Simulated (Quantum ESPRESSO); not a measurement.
# TiAg (P4/nmm) in Quantum ESPRESSO: equation of state

Aim: energy against volume of TiAg in PBEsol, for its equilibrium volume and stiffness.

All numbers are computed with Quantum ESPRESSO 7.5; they aren't measurements. Logs are shortened: lines on timing, memory, paths and dates and some standing lists are left out, and cuts for length are marked.

## (1) Starting point

It takes space group P4/nmm (No. 129, tetragonal). The conventional cell has a = 2.904 Å, b = 2.904 Å, c = 8.133 Å, α = 90.00°, β = 90.00°, γ = 90.00°. Around Ag (site symmetry 4mm) lie 8 Ag at 2.90 to 2.91 Å and 4 Ti at 2.93 Å. Ti (site symmetry 4mm) has 8 Ti at 2.79 to 2.90 Å and 4 Ag at 2.93 Å as nearest neighbours.

The cell comes from a database or a generator and needn't be the stable form of this composition.

## (2) Single point, PBEsol, 16.12 Å³/atom

Input file pw.in:

```
&CONTROL
  calculation = 'scf'
  prefix = 'pwscf'
  outdir = './tmp'
  pseudo_dir = './pseudo'
  tstress = .true.
  disk_io = 'nowf'
/
&SYSTEM
  ibrav = 0
  nat = 4
  ntyp = 2
  ecutwfc = 56
  ecutrho = 448
  nbnd = 42
  occupations = 'smearing'
  smearing = 'fd'
  degauss = 0.00367493
/
&ELECTRONS
  conv_thr = 8d-10
  electron_maxstep = 120
  mixing_beta = 0.5
/
ATOMIC_SPECIES
Ag   107.8682 ag_pbesol_v1.4.uspp.F.UPF
Ti    47.8670 ti_pbesol_v1.4.uspp.F.UPF
CELL_PARAMETERS angstrom
   2.8445340836    0.0000000000    0.0000000000
   0.0000000000    2.8445340836    0.0000000000
   0.0000000000    0.0000000000    7.9666828165
ATOMIC_POSITIONS crystal
Ag     0.5000000000    0.0000000000    0.6267486000
Ag     0.0000000000    0.5000000000    0.3732514000
Ti     0.5000000000    0.0000000000    0.1165120000
Ti     0.0000000000    0.5000000000    0.8834880000
K_POINTS automatic
9 9 4 0 0 0
```

Potentials or basis: GBRV 1.5 PBEsol.

The run is started by

```console
> OMP_NUM_THREADS=1 mpirun -n 2 pw.x -nk 2 -in pw.in > pw.out
```

pw.out:

```text
This program is part of the open-source Quantum ESPRESSO suite
     for quantum simulation of materials; please cite
         "P. Giannozzi et al., J. Phys.:Condens. Matter 21 395502 (2009);
         "P. Giannozzi et al., J. Phys.:Condens. Matter 29 465901 (2017);
         "P. Giannozzi et al., J. Chem. Phys. 152 154105 (2020);
     in publications or presentations arising from this work. More details at

     Message from routine setup:
     using ibrav=0 with symmetry is DISCOURAGED, use correct ibrav instead

     K-points division:     npool     =       2
     Subspace diagonalization in iterative solution of the eigenvalue problem:
     a serial algorithm will be used

     G-vector sticks info
     --------------------
     sticks:   dense  smooth     PW     G-vecs:    dense   smooth      PW
     Sum        1033     509    149                69669    24563    4059

     Using Slab Decomposition

     bravais-lattice index     =            0
     lattice parameter (alat)  =       5.3754  a.u.
     unit-cell volume          =     435.0072 (a.u.)^3
     number of atoms/cell      =            4
     number of atomic types    =            2
     number of electrons       =        62.00
     number of Kohn-Sham states=           42
     kinetic-energy cutoff     =      56.0000  Ry
     charge density cutoff     =     448.0000  Ry
     scf convergence threshold =      8.0E-10
     mixing beta               =       0.5000
     number of iterations used =            8  plain     mixing
     Exchange-correlation= SLA  PW   PSX  PSC
                           (   1   4  10   8   0   0   0)

     celldm(1)=   5.375390  celldm(2)=   0.000000  celldm(3)=   0.000000
     celldm(4)=   0.000000  celldm(5)=   0.000000  celldm(6)=   0.000000

     crystal axes: (cart. coord. in units of alat)
               a(1) = (   1.000000   0.000000   0.000000 )
               a(2) = (   0.000000   1.000000   0.000000 )
               a(3) = (   0.000000   0.000000   2.800699 )

     reciprocal axes: (cart. coord. in units 2 pi/alat)
               b(1) = (  1.000000  0.000000  0.000000 )
               b(2) = (  0.000000  1.000000  0.000000 )
               b(3) = (  0.000000  0.000000  0.357054 )

     PseudoPot. # 1 for Ag read from file:
     ag_pbesol_v1.4.uspp.F.UPF
     Pseudo is Ultrasoft + core correction, Zval = 19.0
     Generated by new atomic code, or converted to UPF format
     Using radial grid of  887 points,  6 beta functions with:
                l(1) =   0
                l(2) =   0
                l(3) =   1
                l(4) =   1
                l(5) =   2
                l(6) =   2
     Q(r) pseudized with  6 coefficients,  rinner =    1.300   1.300   1.300
                                                       1.300   1.300

     PseudoPot. # 2 for Ti read from file:
     ti_pbesol_v1.4.uspp.F.UPF
     Pseudo is Ultrasoft + core correction, Zval = 12.0
     Generated by new atomic code, or converted to UPF format
     Using radial grid of  851 points,  6 beta functions with:
                l(1) =   0
                l(2) =   0
                l(3) =   1
                l(4) =   1
                l(5) =   2
                l(6) =   2
     Q(r) pseudized with  6 coefficients,  rinner =    1.000   1.000   1.000
                                                       1.000   1.000

     atomic species   valence    mass     pseudopotential
     Ag               19.00   107.86820     Ag( 1.00)
     Ti               12.00    47.86700     Ti( 1.00)

     16 Sym. Ops., with inversion, found ( 8 have fractional translation)

   Cartesian axes

     site n.     atom                  positions (alat units)
         1        Ag     tau(   1) = (   0.5000000   0.0000000   1.7553340  )
         2        Ag     tau(   2) = (   0.0000000   0.5000000   1.0453647  )
         3        Ti     tau(   3) = (   0.5000000   0.0000000   0.3263150  )
         4        Ti     tau(   4) = (   0.0000000   0.5000000   2.4743837  )

     number of k points=    45  Fermi-Dirac smearing, width (Ry)=  0.0037
                       cart. coord. in units 2pi/alat
        k(    1) = (   0.0000000   0.0000000   0.0000000), wk =   0.0061728
        k(    2) = (   0.0000000   0.0000000   0.0892634), wk =   0.0123457
        k(    3) = (   0.0000000   0.0000000  -0.1785269), wk =   0.0061728
        k(    4) = (   0.0000000   0.1111111   0.0000000), wk =   0.0246914
        k(    5) = (   0.0000000   0.1111111   0.0892634), wk =   0.0493827
        k(    6) = (   0.0000000   0.1111111  -0.1785269), wk =   0.0246914
[... 37 lines left out ...]
        k(   44) = (   0.4444444   0.4444444   0.0892634), wk =   0.0493827
        k(   45) = (   0.4444444   0.4444444  -0.1785269), wk =   0.0246914

     Dense  grid:    69669 G-vectors     FFT dimensions: (  40,  40, 108)

     Smooth grid:    24563 G-vectors     FFT dimensions: (  30,  30,  72)

     Check: negative core charge=   -0.000004

     Initial potential from superposition of free atoms

     starting charge      58.9998, renormalised to      62.0000

     negative rho (up, down):  1.845E-03 0.000E+00
     Starting wfcs are   46 randomized atomic wfcs

     Self-consistent Calculation

     iteration #  1     ecut=    56.00 Ry     beta= 0.50
     Davidson diagonalization with overlap
     ethr =  1.00E-02,  avg # of iterations =  5.2

     total energy              =    -602.52699182 Ry
     estimated scf accuracy    <     336.26255490 Ry

     iteration #  2     ecut=    56.00 Ry     beta= 0.50
     Davidson diagonalization with overlap
     ethr =  1.00E-02,  avg # of iterations = 14.3
[... 198 lines left out ...]
     iteration # 25     ecut=    56.00 Ry     beta= 0.50
     Davidson diagonalization with overlap
     ethr =  4.38E-12,  avg # of iterations =  2.0

     negative rho (up, down):  1.156E-03 0.000E+00

     End of self-consistent calculation

          k = 0.0000 0.0000 0.0000 (  3051 PWs)   bands (ev):

   -75.8139 -75.7998 -39.9236 -39.7609 -39.3407 -39.2623 -39.2623 -39.2483
   -39.2255 -39.2255 -16.4476 -16.0872 -16.0872 -15.9708 -15.8638 -15.8638
     8.8064   9.8870  10.0162  10.8098  11.1888  11.7249  11.7249  12.0179
    12.6328  12.7869  12.7869  13.0102  13.0402  15.0238  15.5448  16.8261
    17.9323  17.9323  18.3085  19.2655  19.4472  19.7933  19.7933  20.1182
    25.8469  27.8726

          k = 0.0000 0.0000 0.0893 (  3080 PWs)   bands (ev):
[... 388 lines left out ...]
   -75.7930 -75.7926 -39.7358 -39.7308 -39.3617 -39.3616 -39.3116 -39.3078
   -39.2812 -39.2768 -16.5350 -16.5325 -16.2130 -16.1743 -16.1113 -16.0739
    10.0851  10.0888  10.2849  10.2888  11.8037  11.8495  12.2255  12.2268
    13.3152  13.4409  14.8441  14.9043  15.6518  15.7121  16.5121  17.1282
    19.2684  19.3242  19.8298  20.2912  20.4881  20.8817  21.6414  21.7126
    23.7567  24.6709

     the Fermi energy is    16.6627 ev

!    total energy              =    -829.42029006 Ry
     estimated scf accuracy    <          1.7E-10 Ry
     smearing contrib. (-TS)   =      -0.00080726 Ry
     internal energy E=F+TS    =    -829.41948280 Ry

     The total energy is F=E-TS. E is the sum of the following terms:
     one-electron contribution =    -365.20476528 Ry
     hartree contribution      =     211.07832962 Ry
     xc contribution           =     -93.24865527 Ry
     ewald contribution        =    -582.04439188 Ry

     convergence has been achieved in  25 iterations

     Computing stress (Cartesian axis) and pressure

     negative rho (up, down):  1.156E-03 0.000E+00
          total   stress  (Ry/bohr**3)                   (kbar)     P=       37.99
   0.00024323   0.00000000   0.00000000           35.78        0.00        0.00
   0.00000000   0.00024323   0.00000000            0.00       35.78        0.00
   0.00000000   0.00000000   0.00028834            0.00        0.00       42.42

=------------------------------------------------------------------------------=
   JOB DONE.
=------------------------------------------------------------------------------=
```

It took 79 s on 2 MPI ranks of Intel Xeon 6975P-C (Granite Rapids), shared host; peak memory 0.44 GiB.

Results:

```yaml
Free_energy: -11284.8379 eV
Pressure: 3.8 GPa
Band_gap_on_the_k_mesh: none (metal or under the smearing width)
```

## (3) Single point, PBEsol, 16.46 Å³/atom

pw.in, as its differences from that of step 2:

```diff
@@ -28,5 +28,5 @@
 CELL_PARAMETERS angstrom
-   2.8445340836    0.0000000000    0.0000000000
-   0.0000000000    2.8445340836    0.0000000000
-   0.0000000000    0.0000000000    7.9666828165
+   2.8645666738    0.0000000000    0.0000000000
+   0.0000000000    2.8645666738    0.0000000000
+   0.0000000000    0.0000000000    8.0227880652
 ATOMIC_POSITIONS crystal
```

Potentials or basis: GBRV 1.5 PBEsol.

The run is started by

```console
> OMP_NUM_THREADS=1 mpirun -n 2 pw.x -nk 2 -in pw.in > pw.out
```

Wall time 74 s (2 MPI ranks of Intel Xeon 6975P-C (Granite Rapids), shared host); peak memory 0.46 GiB.

It converged, with:

| Property | Result |
| --- | --- |
| Free energy | -11284.8603 eV |
| Pressure | 0.9 GPa |
| Band gap on the k mesh | none (metal or under the smearing width) |

## (4) Single point, PBEsol, 16.80 Å³/atom

pw.in, as its differences from that of step 3:

```diff
@@ -28,5 +28,5 @@
 CELL_PARAMETERS angstrom
-   2.8645666738    0.0000000000    0.0000000000
-   0.0000000000    2.8645666738    0.0000000000
-   0.0000000000    0.0000000000    8.0227880652
+   2.8843229304    0.0000000000    0.0000000000
+   0.0000000000    2.8843229304    0.0000000000
+   0.0000000000    0.0000000000    8.0781193865
 ATOMIC_POSITIONS crystal
```

The run is started by

```console
> OMP_NUM_THREADS=1 mpirun -n 2 pw.x -nk 2 -in pw.in > pw.out
```

Run time: 73 s. Hardware: 2 MPI ranks of Intel Xeon 6975P-C (Granite Rapids), shared host; peak memory 0.48 GiB.

Results (log left out):

```yaml
Free_energy: -11284.8595 eV
Pressure: -1.6 GPa
Band_gap_on_the_k_mesh: none (metal or under the smearing width)
```

## (5) Single point, PBEsol, 17.14 Å³/atom

pw.in, as its differences from that of step 4:

```diff
@@ -28,5 +28,5 @@
 CELL_PARAMETERS angstrom
-   2.8843229304    0.0000000000    0.0000000000
-   0.0000000000    2.8843229304    0.0000000000
-   0.0000000000    0.0000000000    8.0781193865
+   2.9038121900    0.0000000000    0.0000000000
+   0.0000000000    2.9038121900    0.0000000000
+   0.0000000000    0.0000000000    8.1327029300
 ATOMIC_POSITIONS crystal
```

The run is started by

```console
> OMP_NUM_THREADS=1 mpirun -n 2 pw.x -nk 2 -in pw.in > pw.out
```

It took 72 s on 2 MPI ranks of Intel Xeon 6975P-C (Granite Rapids), shared host; peak memory 0.48 GiB.

The run converged. Its results:

```yaml
Free_energy: -11284.8380 eV
Pressure: -3.9 GPa
Band_gap_on_the_k_mesh: none (metal or under the smearing width)
```

## (6) Single point, PBEsol, 17.49 Å³/atom

pw.in, as its differences from that of step 5:

```diff
@@ -28,5 +28,5 @@
 CELL_PARAMETERS angstrom
-   2.9038121900    0.0000000000    0.0000000000
-   0.0000000000    2.9038121900    0.0000000000
-   0.0000000000    0.0000000000    8.1327029300
+   2.9230432948    0.0000000000    0.0000000000
+   0.0000000000    2.9230432948    0.0000000000
+   0.0000000000    0.0000000000    8.1865634594
 ATOMIC_POSITIONS crystal
```

Potentials or basis: GBRV 1.5 PBEsol.

The run is started by

```console
> OMP_NUM_THREADS=1 mpirun -n 2 pw.x -nk 2 -in pw.in > pw.out
```

Run time: 77 s. Hardware: 2 MPI ranks of Intel Xeon 6975P-C (Granite Rapids), shared host; peak memory 0.48 GiB.

Results (log left out):

* Free energy: -11284.7981 eV
* Pressure: -5.9 GPa
* Band gap on the k mesh: none (metal or under the smearing width)

(Continued in part 2 of 2.)
